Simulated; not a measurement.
# CrAgS2 (R3m) in the unnamed code: a series of runs, part 3 of 3

The unnamed code. The steps go on from the part before.

### 13 Band structure, PBE, collinear spin, ferromagnetic start

Input file input.yaml:

```yaml
crystal:
  lattice:
    - [1.7487, 1.0096124157, 6.827]
    - [-1.7487, 1.0096124157, 6.827]
    - [0.0, -2.0192248315, 6.827]
  atoms:
    - { symbol: Ag, position: [0.844, 0.844, 0.844] }
    - { symbol: Cr, position: [0.0, 0.0, 0.0], spin: 3.0 }
    - { symbol: S, position: [0.2659, 0.2659, 0.2659] }
    - { symbol: S, position: [0.7287, 0.7287, 0.7287] }
hamiltonian:
  xc: pbe
  pseudopotentials: { kind: paw, source: jth }
magnetization:
  spin_polarized: true
kpoints:
  mp_grid: { grid: [9, 9, 9] }
  band_path:
    path:
      - [[0.0, 0.0, 0.0], [0.5, 0.0, 0.0], [0.5, 0.1812466927, -0.1812466927]]
      - [[0.8187533073, 0.5, 0.1812466927], [0.5, 0.5, 0.5], [0.0, 0.0, 0.0], [0.3406233464, 0.0, -0.3406233464]]
      - [[0.6593766536, 0.3406233464, 0.0], [0.5, 0.5, 0.0], [0.6593766536, 0.6593766536, 0.1812466927], [0.5, 0.5, 0.5]]
      - [[0.5, 0.0, 0.0], [0.8187533073, 0.3406233464, 0.3406233464]]
    npoints: 14
scf:
  occupations: { method: fermi_dirac, width: 0.05 }
  n_extra_bands: 10
output:
  forces: true
  stress: true
  eigenvalues: true
  fatbands: false
  write_density: true
  write_potential: true
  elf: true
  volumetric_format: npy
```

Potentials or basis: JTH PAW.

Started as:

```console
dft run input.yaml --threads 2 --pin off --max-ram 5120MiB --backend cpu --events-out ev --progress --plain --runs-dir out
```

What it wrote:

```text
Warning: the checks of this Ag dataset prove no rule for summing its radial tables, as where they were carried onto another mesh than they were made on, and Gregory's rule is taken, under which a leading mesh point left out moves its sums only by what lay on the interval it spanned. That does not make them correct, and they differ from Quantum ESPRESSO's on this file; a re-export a fraction of a mesh step off can move them. hamiltonian.pseudopotentials.radial_quadrature: simpson_from_first_knot sums it by `pw.x`'s rule; on a PAW file no value gives `pw.x`'s numbers. What more to know: hamiltonian.pseudopotentials.radial_quadrature, in the input reference
Warning: the checks of this Cr dataset prove no rule for summing its radial tables, as where they were carried onto another mesh than they were made on, and Gregory's rule is taken, under which a leading mesh point left out moves its sums only by what lay on the interval it spanned. That does not make them correct, and they differ from Quantum ESPRESSO's on this file; a re-export a fraction of a mesh step off can move them. hamiltonian.pseudopotentials.radial_quadrature: simpson_from_first_knot sums it by `pw.x`'s rule; on a PAW file no value gives `pw.x`'s numbers. What more to know: hamiltonian.pseudopotentials.radial_quadrature, in the input reference
Warning: the checks of this S dataset prove no rule for summing its radial tables, as where they were carried onto another mesh than they were made on, and Gregory's rule is taken, under which a leading mesh point left out moves its sums only by what lay on the interval it spanned. That does not make them correct, and they differ from Quantum ESPRESSO's on this file; a re-export a fraction of a mesh step off can move them. hamiltonian.pseudopotentials.radial_quadrature: simpson_from_first_knot sums it by `pw.x`'s rule; on a PAW file no value gives `pw.x`'s numbers. What more to know: hamiltonian.pseudopotentials.radial_quadrature, in the input reference
Warning: RAYON_NUM_THREADS=2 ignored (pool sized by the plan → 2); use --threads N
[... 84 lines left out ...]
  P = ⅓ Tr σ = 1.3190 GPa (13.190 kbar)
--- Band table (eV; the first three rows and the last of 170) ---
  k-point 0 ↑: bands = ["-63.1769", "-34.5231", "-34.4914", "-34.4914", "-4.6314", "-3.1884", "3.1241", "4.8176", "5.4584", "5.4584", "5.7821", "5.7821", "6.1756", "6.1756", "8.1598", "8.2117", "8.2117", "8.3540", "9.3611", "9.3611", "11.5529", "11.7791", "11.7791", "15.1682", "17.2105", "17.6908", "17.6908", "19.4696", "19.5743"]
  k-point 1 ↑: bands = ["-63.1766", "-34.5226", "-34.4946", "-34.4921", "-4.4996", "-3.1447", "3.2737", "4.8590", "5.3673", "5.4633", "5.6064", "5.7923", "5.9978", "6.2472", "7.8396", "8.0176", "8.2289", "8.5838", "9.0479", "9.4685", "11.2086", "11.6633", "12.1352", "15.7782", "17.1854", "17.6643", "18.1161", "18.3444", "19.5929"]
  k-point 2 ↑: bands = ["-63.1761", "-34.5213", "-34.5027", "-34.4941", "-4.1335", "-3.0343", "3.6501", "4.7851", "4.9785", "5.3794", "5.4170", "5.8666", "5.9036", "6.3818", "6.9280", "7.7470", "8.1955", "8.7183", "9.0437", "9.4781", "10.6188", "11.4916", "12.9319", "15.8073", "16.6602", "17.6765", "18.2586", "19.0053", "19.2958"]
  k-point 84 ↓: bands = ["-60.2428", "-31.6700", "-31.5836", "-31.5806", "-4.3123", "-3.3762", "3.9532", "5.1859", "5.4133", "5.5622", "5.7656", "5.8304", "6.0739", "7.2056", "7.3146", "8.2673", "8.6757", "10.9567", "11.2075", "11.7202", "12.3355", "12.9578", "13.8200", "15.6291", "16.6511", "17.9917", "18.7334", "18.9927", "20.0333"]
```

It took 6.4 min on 2 threads of Intel Xeon at 2.50GHz (Skylake/Cascade Lake), shared host; peak memory 1.9 GiB.

What came out:

```yaml
Free_energy: -10017.8388 eV
Pressure: 1.3 GPa
Largest_force: 0.545 eV/Å
Band_gap_on_the_k_mesh: 0.74 eV, indirect (least direct gap 0.90 eV)
Band_gap_along_the_path: 0.71 eV, indirect (least direct gap 0.90 eV)
Net_moment: 3.00 μB per cell
Absolute_moment: 3.26 μB per cell
Site_moments: Ag +0.01; Cr +2.66; S -0.02, -0.06 μB
```

Forces on the atoms (eV/Å):
```
Ag   0.000  0.000  0.404
Cr   0.000  0.000 -0.073
S    0.000  0.000  0.213
S    0.000  0.000 -0.545
```

Levels at the corners of the path, in eV from the valence-band top:
Spin up:
```
point  band 17  band 18  band 19  band 20  band 21  band 22  band 23  band 24
    Γ    -1.30    -1.16    -0.15    -0.15     2.04     2.27     2.27     5.66
    L    -1.47    -1.25    -0.78    -0.57     1.57     1.90     4.01     5.17
   B1    -1.86    -1.07    -0.48    -0.41     1.30     1.78     4.02     4.58
    B    -1.86    -1.07    -0.48    -0.41     1.30     1.78     4.02     4.58
    Z    -1.27    -0.52    -0.52    -0.47     2.47     2.47     3.80     5.10
    Γ    -1.30    -1.16    -0.15    -0.15     2.04     2.27     2.27     5.66
    X    -1.90    -1.08    -0.47    -0.39     1.26     1.78     4.01     4.97
    Q    -1.90    -1.08    -0.47    -0.39     1.26     1.78     4.01     4.97
    F    -1.69    -1.13    -0.78    -0.62     2.19     2.37     2.74     3.45
   P1    -1.72    -1.18    -0.78    -0.59     1.87     2.26     2.95     3.95
    Z    -1.27    -0.52    -0.52    -0.47     2.47     2.47     3.80     5.10
    L    -1.47    -1.25    -0.78    -0.57     1.57     1.90     4.01     5.17
    P    -1.72    -1.18    -0.78    -0.59     1.87     2.26     2.95     3.95
```
Spin down:
```tsv
point	band 13	band 14	band 15	band 16	band 17	band 18	band 19	band 20	band 21	band 22
Γ	-2.66	-2.66	-1.36	-0.17	-0.17	1.13	1.40	1.40	2.64	3.36
L	-3.16	-2.64	-2.43	-1.76	-1.40	0.98	2.26	2.43	2.99	3.17
B1	-3.45	-2.92	-2.62	-1.76	-1.54	1.80	2.11	2.32	2.53	3.08
B	-3.45	-2.92	-2.62	-1.76	-1.54	1.80	2.11	2.32	2.53	3.08
Z	-3.52	-2.35	-2.35	-0.55	-0.55	1.41	1.41	2.05	3.57	3.57
Γ	-2.66	-2.66	-1.36	-0.17	-0.17	1.13	1.40	1.40	2.64	3.36
X	-3.47	-2.81	-2.71	-1.74	-1.58	1.81	2.16	2.29	2.50	3.08
Q	-3.47	-2.81	-2.71	-1.74	-1.58	1.81	2.16	2.29	2.50	3.08
F	-3.15	-2.20	-2.13	-1.91	-1.55	0.71	2.31	2.48	3.18	3.46
P1	-3.16	-2.34	-2.11	-1.75	-1.61	0.76	2.31	2.44	3.06	3.42
Z	-3.52	-2.35	-2.35	-0.55	-0.55	1.41	1.41	2.05	3.57	3.57
L	-3.16	-2.64	-2.43	-1.76	-1.40	0.98	2.26	2.43	2.99	3.17
P	-3.16	-2.34	-2.11	-1.75	-1.61	0.76	2.31	2.44	3.06	3.42
```

Caveat: a cell with one magnetic atom can't hold antiferromagnetic order, which such compounds often take.

### 14 Overview

| task | level | potentials or basis | U | cutoff (eV) | smearing | points for each segment of the path | hubbard projectors | double counting | gap on the mesh (eV) | pressure (GPa) | moment (μB) | largest force (eV/Å) |
| --- | --- | --- | --- | --- | --- | --- | --- | --- | --- | --- | --- | --- |
| band structure | LDA | unnamed-code PAW | - | 420 | fermi-dirac 0.05 eV | 14 | - | - | 0.43 | -7.1 | 3.00 | 0.64 |
| band structure | LDA+U | unnamed-code PAW | Ag d U = 3.5 eV, Cr d U = 1 eV | 420 | fermi-dirac 0.05 eV | 14 | ortho-atomic (the default) | fll (the default) | 0.79 | -5.3 | 3.00 | 0.75 |
| Born charges and dielectric tensor | PBE | unnamed-code PAW | - | 420 | gaussian 0.01 eV | - | - | - | 0.75 | - | 3.00 | - |
| equation of state | RPBE | unnamed-code PAW | - | 420 | fermi-dirac 0.05 eV | - | - | - | - | - | - | - |
| band structure | PBE | JTH PAW | - | 1380 | fermi-dirac 0.05 eV | 14 | - | - | 0.74 | 1.3 | 3.00 | 0.54 |

Alike in all rows: spin collinear, ferromagnetic start; cell as given; k mesh 9 × 9 × 9.

Caveats: a cell with one magnetic atom can't hold antiferromagnetic order, which such compounds often take (some runs); the PAW data sets come from PBE, with cores solved anew for the run's functional, which leaves a small shift of forces and pressure (some runs); the magnetic or orbital state may not be the lowest (some runs); odd divisions of the mesh miss points on the zone boundary, where band edges often lie, so the gap on the mesh can be too wide (some runs); the potentials were made for another functional, which shifts forces and pressure (some runs).

Total energies depend on the potentials used, so only differences within one code and one set of settings carry meaning.
